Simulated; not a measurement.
InPt3 (Yixunite):

```
Pt In
1.0
     3.98800    0.00000    0.00000
     0.00000    3.98800    0.00000
     0.00000    0.00000    3.98800
Pt In
3 1
Direct
  0.50000 0.00000 0.50000
  0.00000 0.50000 0.50000
  0.50000 0.50000 0.00000
  0.00000 0.00000 0.00000
```

Base run:

- Program: an electronic-structure code
- Functional: r2SCAN
- Potentials or basis: all-electron LAPW, scalar-relativistic
- Cutoff: 241 eV (chosen from the basis error)
- Basis error allowed: 0.002 eV/atom
- k mesh: 7 × 7 × 7
- Occupations: fermi-dirac, width 0.05 eV
- Spin: no spin polarisation

Its results: pressure 4.6 GPa.

Question: The run is repeated on the same cell with these changes: functional from r2SCAN to LDA. What comes out?

Answer: Pressure -4.1 GPa.

Run times: of two timed runs behind this (inputs of 4 atoms), the shorter took 24 s of wall time and the longer 28 s, on 2 threads of AMD EPYC 7R13 (Zen 3). The hosts were shared, so the times are rough. The program was a development build.
